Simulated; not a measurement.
# Na2PdF6, one structure, two calculations

Cell: a computed structure from the Materials Project (it need not be an observed phase) whose atoms were relaxed with PBE, the cell held.

Space group P321 (No. 150); a = 9.1836, c = 5.0919 Å, γ = 120.00°.

```csv
site,Wyckoff,site symmetry,x,y,z
Na1,3f,.2.,0.2968,0.0000,0.5000
Na4,3e,.2.,0.6309,0.0000,0.0000
Pd7,2d,3..,0.3333,0.6667,0.4934
Pd9,1a,32.,0.0000,0.0000,0.0000
F10,6g,1,0.4675,0.2478,0.2907
F16,6g,1,0.1085,0.2012,0.2104
F22,6g,1,0.1357,0.5468,0.2765
```

One atom of each set is listed.

First run. Computed with an electronic-structure code: DFT, PBE, plane waves and PAW, scalar-relativistic, 420 eV cutoff, Γ-centred 3×3×5 k-points, Fermi–Dirac smearing 0.02 eV.

| site | V_zz (10²¹ V/m²) | η |
| --- | --- | --- |
| Na1 | 0.31 | 0.94 |
| Na4 | -0.18 | 0.83 |
| Pd7 | -0.41 | 0.00 |
| Pd9 | -0.98 | 0.00 |
| F10 | 21.9 | 0.10 |
| F16 | 21.6 | 0.09 |
| F22 | 22.0 | 0.11 |

Second run. The same atoms and settings, except that spin–orbit coupling is included (fully relativistic PAW files).

Question: What does the second run give?

Answer: 

```json
{"site": "Na1", "V_zz": "0.31", "η": "0.95", "change of V_zz": "0.00"}
{"site": "Na4", "V_zz": "-0.18", "η": "0.83", "change of V_zz": "0.00"}
{"site": "Pd7", "V_zz": "-0.39", "η": "0.00", "change of V_zz": "+0.02"}
{"site": "Pd9", "V_zz": "-0.96", "η": "0.00", "change of V_zz": "+0.02"}
{"site": "F10", "V_zz": "21.8", "η": "0.10", "change of V_zz": "-0.09"}
{"site": "F16", "V_zz": "21.5", "η": "0.09", "change of V_zz": "-0.09"}
{"site": "F22", "V_zz": "21.9", "η": "0.11", "change of V_zz": "-0.09"}
```

The largest change of V_zz is on F10, from 21.9 to 21.8. In per cent, |V_zz| changes by -3 on Pd, 0 on F (all sites that start above 0.5).

With these PAW files V_zz is typically within 2 to 3 % of all-electron values, but misses above 10 % occur on Pd.

Run times: of two timed runs behind this (inputs of 27 atoms), the shorter took 2 min of wall time and the longer 14 min, on 2 threads of Arm Neoverse V1. Launch command: `dft run input.yaml --threads 2 --pin off --max-ram 5120MiB --backend cpu --events-out ev --progress --plain --runs-dir out`. The hosts were shared, and the program was a development build.
